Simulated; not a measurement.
**Bands of CeS**

```
Ce S
1.0
     0.00000    2.84161    2.84161
     2.84161    0.00000    2.84161
     2.84161    2.84161    0.00000
Ce S
1 1
Direct
  0.00000 0.00000 0.00000
  0.50000 0.50000 0.50000
```

Atom numbers follow the list: Ce1, S2.

The conventional cell has a = 5.683 Å, b = 5.683 Å, c = 5.683 Å, α = 90.00°, β = 90.00°, γ = 90.00°. Around Ce (atom 1) lie 6 S at 2.84 Å. S (atom 2) is surrounded by 6 Ce at 2.84 Å.

Structure from Materials Project entry mp-1096 (possibly hypothetical), not relaxed further.

Where the f shell is localised, expect the real compound to differ from this run without U.

Spin–orbit coupling is left out, though it moves levels of the heavy atoms by tenths of an eV or more.

The calculation used an electronic-structure code, DFT, PBE, all-electron LAPW, scalar-relativistic.

The runs use a Γ-centred 10×10×10 k mesh, Fermi–Dirac smearing of 0.03 eV, basis error target 0.25 meV/atom, no spin polarisation.

Points in fractions of the reciprocal vectors of this cell: Γ (0, 0, 0), X (0.5, 0, 0.5), U (0.625, 0.25, 0.625), K (0.375, 0.375, 0.75), L (0.5, 0.5, 0.5), W (0.5, 0.25, 0.75). The path joins them by straight lines in the order Γ–X–U–K–Γ–L–W–X; legs that retrace an earlier one aren't tabulated. Energies are in eV from the Fermi level.

(1) List the levels at L between -20 and 1 eV.

(2) List the levels at W between -20 and 1 eV.

(3) List the levels at X between -20 and 1 eV.

(4) What is the band gap?

## Answers

(1) -18.66, -17.47 (×2), -12.37, -5.93, -4.82 (×2), 0.01, 0.17 (×2), 0.37 (×2), 0.46, 0.55.

(2) -17.93 (×2), -17.91, -13.30, -4.80, -3.75 (×2), -0.14 (×2), 0.32 (×2), 0.37, 0.44, 0.53.

(3) -18.15, -17.70 (×2), -13.89, -3.64, -3.29 (×2), -1.93, 0.27, 0.28, 0.36 (×2), 0.44, 0.86 (×2).

(4) None at this level of theory (metallic, semimetallic, or a small gap that the functional closes).

Time and hardware: the run behind this (2 atoms in its input) took 22 s on one thread (processor not recorded). Command: `dft run input.yaml --threads 1 --pin off --max-ram 3072MiB --backend cpu --events-out ev --progress --plain --runs-dir out`. The program was a development build.
